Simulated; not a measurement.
**NaCSN: the band gap up the ladder of functionals**

The task here is to estimate one member of a computed series from the others.

The runs shown are made with an electronic-structure code. PAW datasets, plane waves. (Simulation; spin polarisation is off.)

### Starting point

The cell was relaxed beforehand with r2SCAN.

It is orthorhombic, Pnma (No. 62); a = 13.344 Å, b = 4.019 Å, c = 5.611 Å in the conventional setting, 18.81 Å³ an atom. Around Na lie 3 N at 2.42–2.54 Å; around C lie 1 N at 1.18 Å and 1 S at 1.63 Å; around S lie 1 C at 1.63 Å; around N lie 1 C at 1.18 Å.

As a file:

```cif
data_structure
_symmetry_space_group_name_H-M 'Pnma'
_symmetry_Int_Tables_number 62
_cell_length_a 13.3441
_cell_length_b 4.0189
_cell_length_c 5.6108
_cell_angle_alpha 90.000
_cell_angle_beta 90.000
_cell_angle_gamma 90.000
_cell_volume 300.89
loop_
_atom_site_label
_atom_site_type_symbol
_atom_site_symmetry_multiplicity
_atom_site_Wyckoff_symbol
_atom_site_fract_x
_atom_site_fract_y
_atom_site_fract_z
_atom_site_occupancy
Na1 Na 4 c 0.89537 0.25000 0.55877 1
C1 C 4 c 0.11545 0.25000 0.87635 1
S1 S 4 c 0.18544 0.25000 0.11409 1
N1 N 4 c 0.93400 0.75000 0.29769 1
```

Set-up of the first run:

Input file input.yaml:

```yaml
crystal:
  lattice:
    - [13.344061287, 0.0, 0.0]
    - [0.0, 4.0188575304, 0.0]
    - [0.0, 0.0, 5.6107640414]
  atoms:
    - { symbol: Na, position: [0.8953682537, 0.25, 0.5587740309] }
    - { symbol: Na, position: [0.6046317463, 0.75, 0.0587740309] }
    - { symbol: Na, position: [0.1046317463, 0.75, 0.4412259691] }
    - { symbol: Na, position: [0.3953682537, 0.25, 0.9412259691] }
    - { symbol: C, position: [0.1154473167, 0.25, 0.8763541622] }
    - { symbol: C, position: [0.3845526833, 0.75, 0.3763541622] }
    - { symbol: C, position: [0.6154473167, 0.25, 0.6236458378] }
    - { symbol: C, position: [0.8845526833, 0.75, 0.1236458378] }
    - { symbol: S, position: [0.1854363623, 0.25, 0.114089955] }
    - { symbol: S, position: [0.8145636377, 0.75, 0.885910045] }
    - { symbol: S, position: [0.3145636377, 0.75, 0.614089955] }
    - { symbol: S, position: [0.6854363623, 0.25, 0.385910045] }
    - { symbol: "N", position: [0.9339979297, 0.75, 0.2976865353] }
    - { symbol: "N", position: [0.5660020703, 0.25, 0.7976865353] }
    - { symbol: "N", position: [0.0660020703, 0.25, 0.7023134647] }
    - { symbol: "N", position: [0.4339979297, 0.75, 0.2023134647] }
kpoints:
  mp_grid: { grid: [2, 6, 4] }
  band_path:
    path:
      - [[0.0, 0.0, 0.0], [0.5, 0.0, 0.0], [0.5, 0.5, 0.0], [0.0, 0.5, 0.0], [0.0, 0.0, 0.0], [0.0, 0.0, 0.5], [0.5, 0.0, 0.5], [0.5, 0.5, 0.5], [0.0, 0.5, 0.5], [0.0, 0.0, 0.5]]
      - [[0.5, 0.0, 0.0], [0.5, 0.0, 0.5]]
      - [[0.0, 0.5, 0.0], [0.0, 0.5, 0.5]]
      - [[0.5, 0.5, 0.0], [0.5, 0.5, 0.5]]
    npoints: 10
hamiltonian:
  xc: pbe
scf:
  occupations: { method: fermi_dirac, width: 0.02 }
  n_extra_bands: 8
output:
  forces: true
  stress: true
  eigenvalues: true
  write_density: true
  write_potential: true
  elf: true
  volumetric_format: npy
```

Among the steps run: PBE band path; r2SCAN; HSE06 at the same geometry; Single point with PBE0.

One of the session's tables, all rows but one given; the rest of the session is left out.

| level | gap (eV) |
| --- | --- |
| PBE | ? |
| r2SCAN | 4.58 |
| HSE06 | 5.34 |
| PBE0 | 6.09 |

Q: Estimate the row for PBE from the others.

The run gave: gap (eV): 4.15. In the column «gap (eV)» it is the lowest.

Meshes: PBE 2×6×4, r2SCAN 2×6×4, HSE06 2×4×4, PBE0 2×4×4

Against HSE06, PBE is short by 1.19 eV, at 78 % of it, and r2SCAN 86 %. PBE0 lies 0.75 eV above HSE06, which differs from it by screening the long-range exchange.

Caveats from the session: Warnings in the runs' records: stress scf threshold loose, stress exchange threshold loose.

Wall time of the runs with 16 atoms in the input: r2SCAN single point, 21 s; PBE band structure, 48 s; HSE06 single point, 2.9 min; PBE0 single point, 3.1 min. They ran on one NVIDIA H100 GPU, with 2 threads of AMD EPYC 7R13 (Zen 3). The times give a sense of scale, and aren't a controlled comparison. The hosts were shared, and the program was a development build.
